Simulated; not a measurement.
Crystal: YbP.

```
Yb P
1.0
     0.00000    2.77575    2.77575
     2.77575    0.00000    2.77575
     2.77575    2.77575    0.00000
Yb P
1 1
Cartesian
  2.7757 2.7757 2.7757
  0.0000 0.0000 0.0000
```

Program: an electronic-structure code. Alike in all runs: potentials or basis built-in PAW; cell as given; k mesh 8 × 8 × 8; cutoff (eV) 420; smearing fermi-dirac 0.05 eV.

Order these runs on this cell by their pressure, lowest first.
A. level PBEsol+U; spin collinear, ferromagnetic start; U Yb f U = 5 eV; hubbard projectors ortho-atomic (the default); double counting fll (the default)
B. level PBEsol+U; spin collinear, ferromagnetic start; U Yb f U = 2 eV; hubbard projectors ortho-atomic (the default); double counting fll (the default)
C. level BLYP; spin collinear, ferromagnetic start; points for each segment of the path 14
D. level PBEsol; spin non-collinear, ferromagnetic start, SOC; points for each segment of the path 14
E. level PBEsol+U; spin collinear, ferromagnetic start; U Yb f U = 8 eV; hubbard projectors ortho-atomic (the default); double counting fll (the default)

D (-1.8 GPa), B (-0.3 GPa), A (1.5 GPa), E (3.2 GPa), C (6.9 GPa).

Caveats: the PAW data sets come from PBE, with cores solved anew for the run's functional, which leaves a small shift of forces and pressure; the magnetic or orbital state may not be the lowest (some runs); the density of states is complete only up to the lowest level of the last band computed (some runs); the potentials were made for another functional, which shifts forces and pressure (some runs).

Not every run made on this cell is shown here.

Run times: 5 timed runs behind this (inputs of 2 atoms) took 6.2 to 66 s of wall time each (median 33 s), on 2 threads of AMD EPYC 7R43 (Zen 3) or Arm Neoverse V1. Among them: BLYP band structure, 6.2 s; PBEsol band structure with spin-orbit coupling, 66 s. The times give a sense of scale, and aren't a controlled comparison. The hosts were shared, so the times are rough. The program was a development build.
